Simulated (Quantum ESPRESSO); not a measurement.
TiAu under changes of volume

One of the cells (17.228 Å³/atom); the others are scaled copies at fixed shape and fractional positions:

```
CELL_PARAMETERS angstrom
3.25400 0.00000 0.00000
0.00000 3.25400 0.00000
0.00000 0.00000 3.25400
ATOMIC_POSITIONS crystal
Au 0.00000 0.00000 0.00000
Ti 0.50000 0.50000 0.50000
```

Measurements of this composition are mostly on another form, of space group No. 51.

| Quantity | Value |
| --- | --- |
| Program | Quantum ESPRESSO 7.5 |
| Functional | LDA |
| Potentials or basis | GBRV 1.5 LDA |
| Cutoff | 612 eV |
| Density cutoff | 4898 eV |
| k mesh | 8 × 8 × 8 |
| Occupations | fermi-dirac, width 0.05 eV |
| Spin | no spin polarisation |

```tsv
volume (Å³/atom)	energy over the lowest point (meV/atom)	pressure (GPa)
16.194	0.00	-0.2
16.538	4.34	-3.7
16.883	?	?
17.228	33.10	-9.4
17.572	55.97	-11.8
17.917	83.67	-13.9
18.261	115.59	-15.7
```

Question: What does the run at 16.883 Å³/atom give?

Answer: Energy over the lowest point 15.62 meV/atom; pressure -6.7 GPa.

Worked out: A Birch-Murnaghan fit of order 3 (a polynomial in V^(-2/3)) to the other rows has its minimum at 16.17 Å³/atom, just outside them, with B0 = V·E''(V) = 172 GPa and B' = 4.7. It gives 15.64 meV/atom at 16.883 Å³/atom, against the run's 15.62, and -dE/dV = -6.7 GPa, against -6.7.

Energies are extrapolated to zero smearing.

Run times: 7 timed runs behind this (LDA single point; inputs of 2 atoms) took 7.5 to 9.8 s of wall time each (median 9 s), on 2 MPI ranks of AMD EPYC 9R45 (Zen 5). Launch command: `OMP_NUM_THREADS=1 mpirun -n 2 pw.x -nk 2 -in pw.in > pw.out`. The hosts were shared with other jobs.
